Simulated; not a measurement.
The system is CoPd.

```xyz
2
Lattice="1.3459 0.7771 4.2939 -1.3459 0.7771 4.2939 0.0000 -1.5541 4.2939" Properties=species:S:1:pos:R:3 pbc="T T T"
Pd    0.0000    0.0000    6.4409
Co    0.0000    0.0000    0.0000
```

The cell comes from a database or a generator and needn't be the stable form of this composition.

Base run:

- Program: an electronic-structure code
- Functional: PBEsol
- Potentials or basis: built-in PAW
- Cutoff: 420 eV (not typed: the program's choice for these potentials)
- k mesh: 10 × 10 × 10
- Occupations: fermi-dirac, width 0.05 eV
- Spin: collinear spin, ferromagnetic start
- Starting moments: [0.0, 1.5] μB
- Fixed moment: 1.5 μB

Its results: pressure -11.8 GPa; site moments Pd -0.02; Co +1.63 μB.

Problem. After a change of settings the same cell gave: pressure -5.8 GPa; site moments Pd +0.67; Co +2.30 μB. Which change was it?
A. fixed moment from 1.5 μB to 2.5 μB; moments at the start from [0.0, 1.5] to [0.0, 2.5]
B. fixed moment from 1.5 μB to 1 μB; moments at the start from [0.0, 1.5] to [0.0, 1.0]
C. fixed moment from 1.5 μB to 4 μB; moments at the start from [0.0, 1.5] to [0.0, 4.0]
D. fixed moment from 1.5 μB to 3 μB; moments at the start from [0.0, 1.5] to [0.0, 3.0]

Solution. D.

Caveats: the total moment is fixed, so each spin has its own Fermi level; the PAW data sets come from PBE, with cores solved anew for the run's functional, which leaves a small shift of forces and pressure; the thresholds are loose for stress.

Run times: 7 timed runs behind this (PBEsol single point; inputs of 2 atoms) took 3.6 to 8 s of wall time each (median 5.8 s), on 2 threads of Intel Xeon Platinum 8488C (Sapphire Rapids). Launch command: `dft run input.yaml --threads 2 --pin off --max-ram 5632MiB --backend cpu --events-out ev --progress --plain --runs-dir out`. The hosts were shared, and the program was a development build.
